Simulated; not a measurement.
LaGaO3 — 17O NMR of the central transition

Cell: a computed structure from the Materials Project (it need not be an observed phase), taken as it stands.

Space group Pnma (No. 62); a = 5.5463, b = 7.8505, c = 5.5942 Å.

```
site  Wyckoff  site symmetry       x       y       z
  La       4c            .m.  0.4952  0.2500  0.5081
  Ga       4b             -1  0.0000  0.5000  0.5000
  O9       8d              1  0.7444  0.4555  0.7458
 O10       4c            .m.  0.4991  0.7500  0.9187
```

One atom of each set is listed.

All values are calculated (DFT, r2SCAN, plane waves and PAW, scalar-relativistic, 500 eV cutoff, Γ-centred 5×3×5 k-points, Fermi–Dirac smearing 0.02 eV), not measured.

17O has I = 5/2 and Q = -25.58 mb (Pyykkö 2018); at 23.5 T its Larmor frequency is ν₀ = 135.7 MHz. Only the quadrupole interaction is simulated: positions count from each site's isotropic chemical shift, and J coupling is left out, as are shift anisotropy and dipolar coupling, which fast spinning averages.

(1) Simulate the second-order pattern (fast magic-angle spinning, Gaussian broadening 0.04 kHz) of site O10 (2 Ga at 2.01 Å, 1 La at 2.39 Å; also 3 La at 2.79–3.21 Å).

Results:

(1) The calculation gives C_Q = -3.72 MHz and η = 0.22, so ν_Q = 0.558 MHz and the centre of gravity lies at -4.58 ppm (-0.622 kHz).

| offset (kHz) | height |
| --- | --- |
| -1.611 | 0 |
| -1.561 | 1 |
| -1.510 | 7 |
| -1.460 | 8 |
| -1.409 | 8 |
| -1.359 | 8 |
| -1.309 | 8 |
| -1.258 | 9 |
| -1.208 | 9 |
| -1.157 | 9 |
| -1.107 | 10 |
| -1.056 | 30 |
| -1.006 | 49 |
| -0.955 | 62 |
| -0.905 | 94 |
| -0.854 | 82 |
| -0.804 | 66 |
| -0.754 | 60 |
| -0.703 | 57 |
| -0.653 | 56 |
| -0.602 | 56 |
| -0.552 | 58 |
| -0.501 | 61 |
| -0.451 | 65 |
| -0.400 | 75 |
| -0.350 | 99 |
| -0.299 | 100 |
| -0.249 | 75 |
| -0.199 | 65 |
| -0.148 | 44 |
| -0.098 | 3 |
| -0.047 | 0 |

At this cell the r2SCAN pressure is -5 GPa, so with r2SCAN the cell would shrink if it were relaxed. The entry's cell may itself be off. Without spin–orbit coupling (the program notes it for La) the gradients can shift by some per cent, and by up to a factor of two, as the program warns.

Timing: the run behind this (20 atoms in its input) needed 64 s (wall time) on one thread of Intel Xeon 6975P-C (Granite Rapids). The command was `dft run input.yaml --threads 1 --pin off --max-ram 2560MiB --backend cpu --events-out ev --progress --plain --runs-dir out`. The host was shared with other jobs. The program was a development build.
